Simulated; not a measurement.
How Rh stores the work of compression

These are results of an electronic-structure code, DFT r2SCAN, scalar-relativistic, plane waves, PAW, not measurements. (500 eV cutoff, 18×18×18 k-mesh, Gaussian smearing of 0.10 eV, no spin polarisation)

Reference structure (relaxed):

```yaml
crystal:
  lattice:
    - [0.00000, 1.89997, 1.89997]
    - [1.89997, 0.00000, 1.89997]
    - [1.89997, 1.89997, 0.00000]
  atoms:
    - { symbol: Rh, position: [0.00000, 0.00000, 0.00000] }
```

Cell and atoms were relaxed at each target pressure within the start's symmetry (Fm-3m), at zero temperature; other phases can be more stable under pressure. H = E + PV with P the target; E is the free energy at the smearing used, whose derivative the pressure is, per atom and counted from zero pressure. The mesh named is that at zero pressure; some other pressures ran on another.

```csv
P (GPa),V (Å³/atom),E − E0 (meV),H − H0 (meV)
0,13.717,0.0,0.0
3,13.575,1.3,255.5
8,13.358,8.7,675.7
15,13.086,28.1,1253.3
30,12.594,96.4,2454.6
60,11.848,299.9,4736.7
```

Thermodynamics gives dH/dP = V along a relaxed path. Integrate V over P by the trapezoid rule and compare with the computed enthalpies.

With 1 eV/Å³ = 160.22 GPa, each step adds the mean volume times ΔP / 160.22:
| P (GPa) | ∫V dP (meV) | H − H0 (meV) | difference (meV) |
| --- | --- | --- | --- |
| 3 | 255.5 | 255.5 | 0.0 |
| 8 | 675.8 | 675.7 | 0.1 |
| 15 | 1253.5 | 1253.3 | 0.2 |
| 30 | 2455.6 | 2454.6 | 1.0 |
| 60 | 4743.9 | 4736.7 | 7.2 |

V(P) curves upward, so the trapezoid rule runs high; integrating a smooth curve through the same points puts that excess at about 4.9 meV at 60 GPa, against the 7.2 meV found. What is left comes from the shape of V(P) between points this far apart, and from the mesh, the smearing and the stress tolerance.

At 60 GPa, how much of the enthalpy change is stored energy and how much is the PV term?

E rises by 300 meV/atom and PV is 60 × 11.848 / 160.22 = 4437 meV/atom, so PV makes 94 % of ΔH. So between rival structures at high pressure a small difference in volume can outweigh the difference in energy: 1 % of this volume is worth 44.4 meV/atom at this pressure.

What bulk modulus do the lowest pressures give?

From the pressures that the runs reached, -3.01 GPa (13.868 Å³) and 3.01 GPa (13.575 Å³), B = −ΔP/Δln V = 6.02 / 0.0214 = 282 GPa, a mean over that range.

Cost: 7 of the runs behind this needed 8.4 to 17 s of wall time each (median 14 s), on one thread of Intel Xeon 6975P-C (Granite Rapids). Among them: r2SCAN cell relaxation, 17 s. Launch command: `dft run input.yaml --threads 1 --pin off --max-ram 2560MiB --backend cpu --events-out ev --progress --plain --runs-dir out`. The hosts were shared with other jobs. The program was a development build.
